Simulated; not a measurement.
# Li2ZnSnSe4: the cost of one run

All numbers below are computed with an electronic-structure code (DFT PBE, plane waves, PAW, scalar-relativistic, no spin polarisation).

## 1. The system as given

The cell holds 16 atoms (Li4Se8Sn2Zn2): a = 6.760 Å, b = 7.110 Å, c = 8.417 Å, α = 90.00°, β = 90.05°, γ = 90.00°.

As a file:

```xyz
16
Lattice="6.7602 0.0000 0.0000 0.0000 7.1096 0.0000 -0.0073 0.0000 8.4172" Properties=species:S:1:pos:R:3 pbc="T T T"
Li    2.5324    1.1304    3.0134
Li    5.9088    5.9791    7.2220
Li    2.5073    4.7584    0.7744
Li    5.8838    2.3511    4.9830
Zn    2.4741    4.7996    5.1347
Zn    5.8578    2.3100    0.9261
Sn    5.8546    5.8773    3.0209
Sn    2.4708    1.2323    7.2295
Se    3.3069    5.8163    3.0394
Se    6.6833    1.2932    7.2480
Se    3.3035    2.4386    5.1407
Se    6.6872    4.6710    0.9320
Se    3.3032    5.9366    7.1917
Se    6.6869    1.1730    2.9831
Se    6.7354    4.7707    5.1237
Se    3.3590    2.3389    0.9150
```

## 2. Molecular dynamics

The input, input.yaml:

```yaml
crystal:
  lattice:
    - [6.760169, 0.0, 0.0]
    - [0.0, 7.109565, 0.0]
    - [-0.007342, 0.0, 8.417244]
  atoms:
    - { symbol: Li, position: [0.375, 0.159, 0.358] }
    - { symbol: Li, position: [0.875, 0.841, 0.858] }
    - { symbol: Li, position: [0.371, 0.6693, 0.092] }
    - { symbol: Li, position: [0.871, 0.3307, 0.592] }
    - { symbol: Zn, position: [0.36664, 0.67509, 0.61002] }
    - { symbol: Zn, position: [0.86664, 0.32491, 0.11002] }
    - { symbol: Sn, position: [0.86643, 0.82667, 0.35889] }
    - { symbol: Sn, position: [0.36643, 0.17333, 0.85889] }
    - { symbol: Se, position: [0.48956, 0.8181, 0.36109] }
    - { symbol: Se, position: [0.98956, 0.1819, 0.86109] }
    - { symbol: Se, position: [0.48933, 0.343, 0.61073] }
    - { symbol: Se, position: [0.98933, 0.657, 0.11073] }
    - { symbol: Se, position: [0.48955, 0.83501, 0.8544] }
    - { symbol: Se, position: [0.98955, 0.16499, 0.3544] }
    - { symbol: Se, position: [0.997, 0.67102, 0.60871] }
    - { symbol: Se, position: [0.497, 0.32898, 0.10871] }
kpoints:
  mp_grid: { grid: [2, 2, 2] }
magnetization:
  spin_polarized: false
scf:
  occupations: { method: gaussian, width: 0.1 }
hamiltonian:
  pseudopotentials: { kind: paw }
  xc: pbe
basis:
  ecutwfc: 420
md:
  timestep: 1.0
  n_steps: 60
  ensemble: nvt_langevin
  temperature: 100.0
  initial_velocities: maxwell_boltzmann
  seed: 896532
```

Launch:

```console
> dft run input.yaml --threads 2 --pin off --max-ram 2560MiB --backend cpu --events-out ev --progress --plain --runs-dir out
```

What time and memory should one allow on 2 threads of Arm Neoverse N1, shared host?

About 13 min, with a peak of 1.3 GiB.
